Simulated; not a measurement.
Crystal: LuAs.

```
Lu As
1.0
     0.00000    2.83819    2.83819
     2.83819    0.00000    2.83819
     2.83819    2.83819    0.00000
Lu As
1 1
Direct
  0.50000 0.50000 0.50000
  0.00000 0.00000 0.00000
```

The cell is a database's computed one.

| Quantity | Value |
| --- | --- |
| Program | unnamed code |
| Task | relaxation of cell and atoms |
| Functional | PBEsol |
| Dispersion | D3(BJ) |
| Potentials or basis | built-in PAW |
| Cutoff | 420 eV (not typed: the program's choice for these potentials) |
| k mesh | 8 × 8 × 8 |
| Occupations | fermi-dirac, width 0.05 eV |
| Spin | no spin polarisation |

At the start: volume 22.86 Å³/atom.

Q: How do energy, volume and symmetry change on relaxing?

A: It ends after 5 steps and the volume is 21.25 Å³/atom (-7.0 %); space group Fm-3m (No. 225, to 0.05 Å).

The path:
| step | energy change (eV) | largest force (eV/Å) | volume (Å³) |
| --- | --- | --- | --- |
| 1 | 0.0000 | 0.0000 | 45.73 |
| 2 | -0.0627 | 0.0000 | 42.83 |
| 3 | -0.0635 | 0.0000 | 42.48 |
| 4 | -0.0635 | 0.0000 | 42.51 |
| 5 | -0.0628 | 0.0000 | 42.51 |

Final structure:
```
Lu As
1.0
     0.00000    2.77003    2.77003
     2.77003    0.00000    2.77003
     2.77003    2.77003    0.00000
Lu As
1 1
Cartesian
  2.7700 2.7700 2.7700
  0.0000 0.0000 0.0000
```

Caveat: the plane-wave basis is chosen anew once the cell has moved, so the energies of steps on either side of that aren't comparable; the PAW data sets come from PBE, with cores solved anew for the run's functional, which leaves a small shift of forces and pressure.

Cost: the PBEsol+D3(BJ) cell relaxation behind this (2 atoms in its input) needed 6.7 s of wall time on 2 threads of Arm Neoverse V1, with a peak memory of 0.35 GiB. Launch command: `dft run input.yaml --threads 2 --pin off --max-ram 5632MiB --backend cpu --events-out ev --progress --plain --runs-dir out`. The host was shared with other jobs. The program was a development build.
